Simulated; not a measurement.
The system is NiO2.

```
CELL_PARAMETERS angstrom
2.91215 0.00000 0.00000
-1.45608 2.52200 0.00000
0.00000 0.00000 10.55527
ATOMIC_POSITIONS crystal
Ni 0.00000 0.00000 0.50000
Ni 0.00000 0.00000 0.00000
O 0.33333 0.66667 0.58908
O 0.33333 0.66667 0.91092
O 0.66667 0.33333 0.41092
O 0.66667 0.33333 0.08908
```

The cell comes from a database or a generator and needn't be the stable form of this composition.

Base run:

```yaml
Program: an electronic-structure code
Functional: r2SCAN
Potentials_or_basis: built-in PAW
Cutoff: "500 eV (not typed: the program's choice for these potentials)"
k_mesh: 10 × 10 × 3
Occupations: fermi-dirac, width 0.05 eV
Spin: collinear spin, ferromagnetic start
Starting_moments: "[1.0, 1.0, 0.0, 0.0, 0.0, 0.0] μB"
```

Its results: band gap on the k mesh 1.38 eV, indirect (least direct gap 1.58 eV); pressure -16.1 GPa; net moment 0.00 μB per cell; largest force 0.957 eV/Å.

Q: After a change of settings the same cell gave: band gap on the k mesh 0.91 eV, indirect (least direct gap 1.20 eV); pressure -15.2 GPa; net moment 0.00 μB per cell; largest force 1.033 eV/Å. Which change was it?
A. functional from r2SCAN to LDA; cutoff from 500 eV (not typed: the program's choice for these potentials) to 420 eV (not typed: the program's choice for these potentials)
B. functional from r2SCAN to PBEsol; cutoff from 500 eV (not typed: the program's choice for these potentials) to 420 eV (not typed: the program's choice for these potentials)
C. functional from r2SCAN to PBE; cutoff from 500 eV (not typed: the program's choice for these potentials) to 420 eV (not typed: the program's choice for these potentials)

A: B.

r2SCAN gives the wider gap, since meta-GGAs in the generalised Kohn-Sham scheme recover part of the derivative discontinuity.

Caveats: the PAW data sets come from PBE, with cores solved anew for the run's functional, which leaves a small shift of forces and pressure; the starting moments weren't kept; the magnetic or orbital state may not be the lowest (some runs); forces of over 1 eV/Å show positions far from the minimum, so gaps and moduli don't describe the material at rest (some runs).

Wall times with 6 atoms in the input: PBE band structure, 23 s; PBEsol band structure, 23 s; LDA band structure, 33 s; r2SCAN band structure, 64 s. They ran on one thread of Intel Xeon at 2.3 GHz. Launch command: `dft run input.yaml --threads 1 --pin off --max-ram 3584MiB --backend cpu --events-out ev --progress --plain --runs-dir out`. This isn't a like-for-like benchmark. The hosts were shared with other jobs. The program was a development build.
